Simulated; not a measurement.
Runs of the program on Te2Mo. It takes space group P2_1/m (No. 11, monoclinic). Conventional cell: a = 6.330 Å, b = 3.469 Å, c = 13.860 Å, α = 90.00°, β = 93.92°, γ = 90.00°. Te (site symmetry m) has 3 Mo at 2.79 to 2.81 Å as nearest neighbours. Te (site symmetry m) is surrounded by 3 Mo at 2.70 Å. Te (site symmetry m) has 3 Mo at 2.79 to 2.82 Å as nearest neighbours. Around Te (site symmetry m) lie 3 Mo at 2.70 to 2.71 Å. Around Mo (site symmetry m) lie 6 Te at 2.70 to 2.82 Å and 2 Mo at 2.89 Å. Mo (site symmetry m) is surrounded by 6 Te at 2.70 to 2.81 Å and 2 Mo at 2.90 Å.

```csv
task,level,cell,smearing,points for each segment of the path,gap on the mesh (eV),pressure (GPa),relaxed volume (Å³/atom),largest force (eV/Å)
single point,PBE,as given,gaussian 0.012 eV,-,none,2.5,-,0.15
relaxation of cell and atoms,PBE+D4,relaxed,fermi-dirac 0.05 eV,-,-,0.0,24.39,0.01
band structure,PBEsol,as given,fermi-dirac 0.05 eV,10,none,-1.4,-,(b)
single point,PBE,as given,gaussian 0.015 eV,-,none,2.5,-,0.15
relaxation of cell and atoms,revPBE+D3(BJ),relaxed,fermi-dirac 0.05 eV,-,-,0.0,23.37,-
relaxation of cell and atoms,RPBE+D4,relaxed,fermi-dirac 0.05 eV,-,-,0.0,23.68,0.01
relaxation of cell and atoms,revPBE+D4,relaxed,fermi-dirac 0.05 eV,-,-,0.0,23.91,-
relaxation of cell and atoms,BLYP,relaxed,fermi-dirac 0.05 eV,-,-,0.0,42.51,-
band structure,LDA,as given,fermi-dirac 0.05 eV,10,none,-3.3,-,0.41
relaxation of cell and atoms,LDA,relaxed,fermi-dirac 0.05 eV,-,-,0.0,(d),-
band structure,BLYP,as given,fermi-dirac 0.05 eV,10,none,(a),-,0.50
relaxation of cell and atoms,BLYP+D4,relaxed,fermi-dirac 0.05 eV,-,-,0.0,(c),0.01
```

Alike in all rows: potentials or basis built-in PAW; no spin polarisation; k mesh 4 × 8 × 2; cutoff (eV) 420.

**Question.** Fill in the values left out.

**Answer.** (a) 8.6; (b) 0.23; (c) 25.21; (d) 24.02.

Caveats: the PAW data sets come from PBE, with cores solved anew for the run's functional, which leaves a small shift of forces and pressure (some runs); the plane-wave basis is chosen anew once the cell has moved, so the energies of steps on either side of that aren't comparable (some runs); spin-orbit coupling is left out, which moves the levels of the heavy elements (some runs); the volume moved by over 15 % (some runs); the volume moved by +68 % from the deposited cell, more than functionals usually miss (some runs).

A k mesh can miss the band edges, and the runs leave out spin-orbit coupling on Mo, Te.

A gap of «none» marks a metal or a gap under the smearing width.

Timing: 12 timed runs behind this (inputs of 12 atoms) needed 32 s to 17 min of wall time each (median 2.6 min), on 4 threads of Intel Xeon at 2.5 GHz (Skylake/Cascade Lake). Among them: PBE single point (2 runs), 32 to 33 s each; PBEsol band structure, 91 s; BLYP+D4 cell relaxation, 2.5 min; RPBE+D4 cell relaxation, 2.9 min; revPBE+D3(BJ) cell relaxation, 3.2 min; BLYP cell relaxation, 17 min. Launch command: `dft run input.yaml --threads 4 --pin off --max-ram 11264MiB --backend cpu --events-out ev --progress --plain --runs-dir out`. Each time covers all that its run computed. The hosts were shared, so the times are rough. The program was a development build.
